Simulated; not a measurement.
Runs of the program on Ge. The structure is tetragonal, space group I4_1/amd (No. 141). Conventional cell: a = 5.149 Å, b = 5.149 Å, c = 2.795 Å, α = 90.00°, β = 90.00°, γ = 90.00°. Around Ge (site symmetry -4m2) lie 6 Ge at 2.67 to 2.79 Å. This isn't the form of Ge at room conditions, which is diamond.

| task | level | cell | k mesh | cutoff (eV) | smearing | gap on the mesh (eV) | pressure (GPa) | relaxed volume (Å³/atom) |
| --- | --- | --- | --- | --- | --- | --- | --- | --- |
| single point | PBEsol | as given | 11 × 11 × 11 | 255 | gaussian 0.02 eV | none | (a) | - |
| relaxation of cell and atoms | BLYP+D4 | relaxed | 11 × 11 × 11 | - | fermi-dirac 0.05 eV | - | 0.0 | 19.45 |
| relaxation of cell and atoms | RPBE+D3(BJ) | relaxed | 11 × 11 × 11 | - | fermi-dirac 0.05 eV | - | 0.0 | 15.66 |
| relaxation of cell and atoms | revPBE+D3(BJ) | relaxed | 11 × 11 × 11 | - | fermi-dirac 0.05 eV | - | 0.0 | 18.19 |
| band structure | LDA | as given | 11 × 11 × 11 | 255 | fermi-dirac 0.05 eV | - | (b) | - |
| phonons | PBEsol | as given | 8 × 8 × 8 | 275 | fermi-dirac 0.05 eV | none | - | - |

Alike in all rows: potentials or basis all-electron LAPW, scalar-relativistic; no spin polarisation; basis error allowed 0.001 eV/atom.

Q: Estimate the missing entries.

A: (a) -0.5; (b) -2.4.

Caveats: the volume moved by over 15 % (some runs); the k mesh is thin for a metal, which can move the energy by tens of meV per atom (some runs); a metal's response needs a denser mesh (some runs).

A k mesh can miss the band edges, and the runs leave out spin-orbit coupling on Ge.

A gap of «none» marks a metal or a gap under the smearing width.

Runs at the PBE level aren't shown here.

Wall times: PBEsol single point (2 atoms), 48 s; LDA band structure (2 atoms), 60 s; revPBE+D3(BJ) cell relaxation (2 atoms), 2.1 min; PBEsol phonon run, 2.7 min; RPBE+D3(BJ) cell relaxation (2 atoms), 2.8 min; BLYP+D4 cell relaxation (2 atoms), 3.2 min. They ran on one thread of Intel Xeon at 2.5 GHz (Skylake/Cascade Lake). Each time covers all that its run computed. The hosts were shared, so the times are rough. The program was a development build.
